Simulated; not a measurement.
CH2Cl2 on a (001) slab of MoS2 (R3m (No. 160)), 3 planes, outer planes S (top) and S (bottom), 1 a cell of 34.4 Å², relaxed and still whole (its atoms last):

```xyz
17
Lattice="6.3059 0.0000 0.0000 -3.1529 5.4611 0.0000 0.0000 0.0000 23.6160" Properties=species:S:1:pos:R:3 pbc="T T T"
S     3.1529    1.8204    8.0000
S     1.5765    4.5509    8.0000
S     0.0000    1.8204    8.0000
S    -1.5765    4.5509    8.0000
Mo    1.5767    0.9095    9.5672
Mo    0.0005    3.6413    9.5672
Mo    4.7294    0.9083    9.5678
Mo    3.1527    3.6423    9.5697
S     3.1543    1.8208   11.1358
S     1.5750    4.5503   11.1369
S    -0.0020    1.8203   11.1296
S    -1.5743    4.5509   11.1382
Cl   -0.0681    0.1177   14.4228
C     1.1476    1.4164   14.4174
Cl    0.4191    3.0403   14.4922
H     1.7879    1.2919   15.2933
H     1.7158    1.3459   13.4850
```

All numbers below come from DFT PBE+D3(BJ), scalar-relativistic, plane waves, PAW. Settings: cutoff 420 eV, Γ-centred mesh 3×3×1 on the computed 17-atom cell, Gaussian smearing of 0.05 eV; no spin polarisation. The cell repeats along c with a dipole correction in the vacuum.

It binds with 0.44 eV a molecule against the clean slab and the free molecule (no zero-point or thermal terms); its shortest contact is H–S 2.79 Å. Take first-order desorption with no barrier to adsorption, no reaction on the face and an assumed prefactor of 10^13 s⁻¹.

(1) How long does a molecule stay at 473 K?

(2) Where does its peak lie in a desorption experiment heated at 5 K/s?

(3) Is this physisorption or chemisorption?

Results:

(1) τ = ν⁻¹·exp(E/k_BT) with k_BT = 0.0408 eV: E/k_BT = 10.8, so τ ≈ 5×10^-9 s. At about one hit a site a second (10⁻⁶ mbar) the coverage is near τ × 1 s⁻¹, so a layer needs roughly 2×10^2 mbar.

(2) The peak obeys E/(k_B·T_p²) = (ν/β)·exp(−E/k_BT_p). Solving gives T_p ≈ 170 K (E/k_BT_p = 30.1). An error of 0.1 eV in E moves it by about 39 K, and larger molecules have larger prefactors, which lowers it.

(3) The tightest contact, Cl–S 3.60 Å, is 1.74 times the sum of covalent radii, and deformation and lateral interaction add up to -0.09 eV; under 0.01 e cross the plane between them. This is physisorption.

Wall times, where recorded: PBE+D3(BJ) single point (3 runs, 5 to 17 atoms), 1.9 to 10 s each on 4 threads; PBE+D3(BJ) cell relaxation (3 atoms), 31 s on one thread; PBE+D3(BJ) relaxation (5 runs, 5 to 17 atoms), 11 s to 6.3 min each on 4 threads. They ran on various Arm Neoverse and Intel Xeon processors. Launch command of the longest: `dft run input.yaml --threads 4 --pin off --max-ram 10240MiB --backend cpu --events-out ev --progress --plain --runs-dir out`. The times give a sense of scale, and aren't a controlled comparison. The hosts were shared, so the times are rough. The program was a development build.
